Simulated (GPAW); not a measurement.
Write an ASE script for GPAW 26.7.0 that does the following.

```yaml
Task: band structure
Functional: RPBE
Potentials_or_basis: the program's PAW data sets (release 1.2.1) made for this functional
Cutoff: 600 eV
Basis: pw
k_mesh: 9 × 9 × 9
Occupations: fermi-dirac, width 0.05 eV
Spin: no spin polarisation
Maxiter: 150
Band_path: GXMGRX,MR
Band_points: 100
```

The structure of AlRh lies in POSCAR:

```
AlRh
1.0
    2.9773224700      0.0000000000      0.0000000000
    0.0000000000      2.9773224700      0.0000000000
    0.0000000000      0.0000000000      2.9773224700
Rh Al
1 1
Direct
    0.5000000000      0.5000000000      0.5000000000
    0.0000000000      0.0000000000      0.0000000000
```

The cell comes from a database or a generator and needn't be the stable form of this composition.

These files were run (other wordings do the same):

run.py

```python
from ase.dft.bandgap import bandgap
from ase.io import read, write
from ase.units import GPa
from gpaw import GPAW, PW

atoms = read('POSCAR')

calc = GPAW(mode=PW(600),
            xc='RPBE',
            kpts={'size': (9, 9, 9), 'gamma': True},
            occupations={'name': 'fermi-dirac', 'width': 0.05},
            nbands=19,
            convergence={'density': 1e-05, 'energy': 1e-05},
            maxiter=150,
            txt='gpaw.txt')
atoms.calc = calc
energy = atoms.get_potential_energy()
forces = atoms.get_forces()
stress = atoms.get_stress()
calc.write('gs.gpw')
write('result.traj', atoms)
print(f'Energy: {energy:.6f} eV')
print('Forces (eV/A):')
print(forces.round(4))
print('Stress (GPa):', (stress / GPa).round(3))
print('Fermi level:', round(calc.get_fermi_level(), 4), 'eV')
print(f'Gap: {bandgap(calc)[0]:.4f} eV, direct: {bandgap(calc, direct=True)[0]:.4f} eV')

path = atoms.cell.bandpath('GXMGRX,MR', npoints=100, eps=1e-4)
bs_calc = calc.fixed_density(kpts=path, symmetry='off', nbands=28,
                             convergence={'bands': 'CBM+6.0', 'eigenstates': 1e-6}, txt='bands.txt')
bs = bs_calc.band_structure()
bs.write('bs.json')
print(f'Gap on the path: {bandgap(bs_calc)[0]:.4f} eV')
```

Potentials or basis: the program's PAW data sets (release 1.2.1) made for this functional, pw.

Run with:

```console
$ OMP_NUM_THREADS=1 python run.py
```

It gave:

| Property | Result |
| --- | --- |
| Pressure | 10.5 GPa |
| Band gap along the path | none (metal or under the smearing width) |

Run time: 38 s on 1 thread of Arm Neoverse V1, with other jobs on the host, peak memory 0.22 GiB.
